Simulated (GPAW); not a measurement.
Runs of GPAW 26.7.0 on NiO. Symmetry: Fm-3m, No. 225, cubic system. The conventional cell has a = 4.172 Å, b = 4.172 Å, c = 4.172 Å, α = 90.00°, β = 90.00°, γ = 90.00°. Ni (site symmetry m-3m) has 6 O at 2.09 Å as nearest neighbours. Around O (site symmetry m-3m) lie 6 Ni at 2.09 Å. 

| task | level | potentials or basis | cell | cutoff (eV) | maxiter | convergence | optimizer | fmax | max steps | gap on the mesh (eV) | pressure (GPa) | moment (μB) |
| --- | --- | --- | --- | --- | --- | --- | --- | --- | --- | --- | --- | --- |
| single point | LDA | the program's PAW data sets (release 1.2.1) made for this functional, pw | volume scaled by 1.08 | 650 | 120 | default | - | - | - | none | -28.9 | 0.88 |
| relaxation of cell and atoms | PBEsol | PAW data sets generated in the run's folder for this functional, pw | relaxed | 800 | 150 | density=1e-05 forces=0.0001 | BFGS | 0.02 eV/Å | 60 | none | -0.1 | (a) |
| relaxation of cell and atoms | PBEsol | PAW data sets generated in the run's folder for this functional, pw | relaxed to 5 GPa | 800 | 150 | density=1e-05 forces=0.0001 | BFGS | 0.02 eV/Å | 60 | none | 4.9 | 1.03 |
| relaxation of cell and atoms | PBEsol | PAW data sets generated in the run's folder for this functional, pw | relaxed to 10 GPa | 800 | 150 | density=1e-05 forces=0.0001 | BFGS | 0.02 eV/Å | 60 | none | 9.8 | 0.98 |
| relaxation of cell and atoms | PBEsol | PAW data sets generated in the run's folder for this functional, pw | relaxed to 20 GPa | 800 | 150 | density=1e-05 forces=0.0001 | BFGS | 0.02 eV/Å | 60 | none | 20.0 | 0.93 |
| relaxation of cell and atoms | PBEsol | PAW data sets generated in the run's folder for this functional, pw | relaxed to 2 GPa | 800 | 150 | density=1e-05 forces=0.0001 | BFGS | 0.02 eV/Å | 60 | none | 1.9 | (b) |
| relaxation of cell and atoms | PBEsol | PAW data sets generated in the run's folder for this functional, pw | relaxed to 30 GPa | 800 | 150 | density=1e-05 forces=0.0001 | BFGS | 0.02 eV/Å | 60 | none | 30.0 | 0.88 |

Alike in all rows: spin collinear, ferromagnetic start; k mesh 9 × 9 × 9; smearing fermi-dirac 0.05 eV.

Q: Estimate the missing entries.

A: (a) 1.09; (b) 1.06.

Caveats: the stock nickel data set gives pressures a few GPa off other programs; a cell with one magnetic atom can't hold antiferromagnetic order, which such compounds often take; semilocal functionals often make such compounds metallic where correlation or magnetic order opens a gap, which also shifts bond lengths; each step starts from the last one's moments, so a moment once lost doesn't come back (some runs); the real-space grid changes only in steps as the cell moves (some runs); the cutoff is short for stress and forces, so pressures can be off by a GPa or more (some runs).

A gap of «none» marks a metal or a gap under the smearing width.

Wall-clock times with 2 atoms in the input: LDA single point, 26 s on one thread of AMD EPYC 7B13 (Zen 3); PBEsol cell relaxation (6 runs), 2.3 to 2.7 min each on one thread of Arm Neoverse V1. The times give a sense of scale, and aren't a controlled comparison. The hosts were shared with other jobs.
